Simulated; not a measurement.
## Spin-resolved density of states of CrSe2 (C2/m)

The source of the geometry is a structure from the Materials Project; atoms and cell stay fixed.

Functional, mesh and filling: LDA, 11×11×3 k mesh, Fermi–Dirac smearing of 0.1 eV. LAPW is all-electron LAPW. Site moments are integrated in spheres about the atoms. DFT+U (Dudarev's form): U = 6.0 eV on Cr d.

The input and its command:

```yaml
crystal:
  lattice:
    - [2.9961682516, -1.72888699, 0.0]
    - [2.9961682516, 1.72888699, 0.0]
    - [-0.9536958509, 0.0, 11.7376397644]
  atoms:
    - { symbol: Cr, position: [0.0, 0.0, 0.0], spin: 3.0 }
    - { symbol: Se, position: [0.68672526, 0.68672526, 0.12704565] }
    - { symbol: Se, position: [0.31327474, 0.31327474, 0.87295435] }
magnetization:
  spin_polarized: true
kpoints:
  mp_grid: { grid: [11, 11, 3] }
scf:
  occupations: { method: fermi_dirac, width: 0.1 }
hamiltonian:
  xc: lda
  pseudopotentials: { kind: all_electron, lapw: { basis_error: 0.001 } }
  hubbard: { sites: [{ species: Cr, l: d, u_eff: 6 }] }
output:
  forces: true
  stress: true
  eigenvalues: true
  hubbard: { sites: [{ species: Cr, l: d }] }
  populations: true
  dos: { projected: true, de: 0.1, e_range: [-10, 8] }
```

Command: `dft run input.yaml --threads 2 --pin off --max-ram 6144MiB --backend cpu --events-out ev --progress --plain --runs-dir out`

Density of states, smoothed by a Gaussian of 0.15 eV:

```
E − E_F (eV)  majority (states/eV/cell)  minority (states/eV/cell)
       -7.00                       0.00                       0.00
       -6.75                       0.00                       0.00
       -6.50                       0.00                       0.00
       -6.25                       0.00                       0.00
       -6.00                       0.02                       0.00
       -5.75                       0.29                       0.00
       -5.50                       0.67                       0.00
       -5.25                       1.09                       0.00
       -5.00                       1.29                       0.00
       -4.75                       0.98                       0.00
       -4.50                       1.61                       0.08
       -4.25                       2.30                       0.39
       -4.00                       1.58                       0.63
       -3.75                       1.32                       1.08
       -3.50                       0.85                       1.62
       -3.25                       0.77                       1.82
       -3.00                       1.44                       1.03
       -2.75                       2.64                       0.47
       -2.50                       2.51                       0.41
       -2.25                       1.73                       0.69
       -2.00                       2.64                       1.45
       -1.75                       1.66                       1.33
       -1.50                       0.66                       1.34
       -1.25                       0.77                       1.78
       -1.00                       1.57                       2.24
       -0.75                       1.39                       2.59
       -0.50                       1.59                       2.20
       -0.25                       1.54                       1.31
        0.00                       0.96                       0.51
        0.25                       0.65                       0.35
        0.50                       0.49                       0.29
        0.75                       0.37                       0.23
        1.00                       0.32                       0.14
        1.25                       0.25                       0.03
        1.50                       0.45                       0.00
        1.75                       1.24                       0.00
        2.00                       1.19                       0.00
        2.25                       1.15                       0.00
        2.50                       2.00                       0.00
        2.75                       1.44                       0.00
        3.00                       0.47                       0.00
        3.25                       0.13                       0.00
        3.50                       0.01                       0.00
        3.75                       0.00                       0.10
        4.00                       0.00                       0.51
        4.25                       0.00                       0.87
        4.50                       0.00                       1.47
```

Problem. What spin moment does the cell carry?

Solution. 2.66 μB. Site moments (μB): Cr1 3.39, Se2 -0.36, Se3 -0.36.

Problem. How large is the spin polarisation of the states at the Fermi level?

Solution. (N↑ − N↓)/(N↑ + N↓) = +27 %, from 0.97 and 0.55 states/eV; these are averaged over the run's smearing, not the smoothing of the table, and they move with the mesh.

Löwdin populations of d and f shells (filled inner shells left out):

| shell | up | down |
| --- | --- | --- |
| Cr1 3d | 4.25 | 0.59 |

Further occupied bands lie below the window, the nearest with its top at -11.5 eV.

These are results for the start and cell typed. The real compound can order otherwise, in a larger cell, or not at all, since semilocal functionals at zero temperature often overstate magnetism.

Cost: the run behind this (3 atoms in its input) took 29 min of wall time on 2 threads of Arm Neoverse N1, with a peak memory of 2.7 GiB. The host was shared, so the time is rough. The program was a development build.
